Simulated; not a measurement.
Crystal: ZrS.

```
Zr S
1.0
     0.00000    2.62500    2.62500
     2.62500    0.00000    2.62500
     2.62500    2.62500    0.00000
Zr S
1 1
Direct
  0.00000 0.00000 0.00000
  0.50000 0.50000 0.50000
```

Program: an electronic-structure code. Alike in all runs: task band structure; cell as given; smearing fermi-dirac 0.05 eV; basis error allowed 0.001 eV/atom.

Order these runs on this cell by their pressure, lowest first.
A. level LDA; potentials or basis all-electron LAPW, relativistic spinors; spin SOC, no magnetisation; k mesh 7 × 7 × 7; cutoff (eV) 213
B. level BLYP; potentials or basis all-electron LAPW, scalar-relativistic; spin off; k mesh 9 × 9 × 9; cutoff (eV) 212
C. level PBE; potentials or basis all-electron LAPW, relativistic spinors; spin SOC, no magnetisation; k mesh 7 × 7 × 7; cutoff (eV) 214

A (-9.0 GPa), C (-1.5 GPa), B (5.4 GPa).

Caveats: the k mesh is thin for a metal, which can move the energy by tens of meV per atom (some runs).

Time and hardware: 3 timed runs behind this (inputs of 2 atoms) took 7.7 to 52 s of wall time each, on one thread of Arm Neoverse V2. The hosts were shared, so the times are rough. The program was a development build.
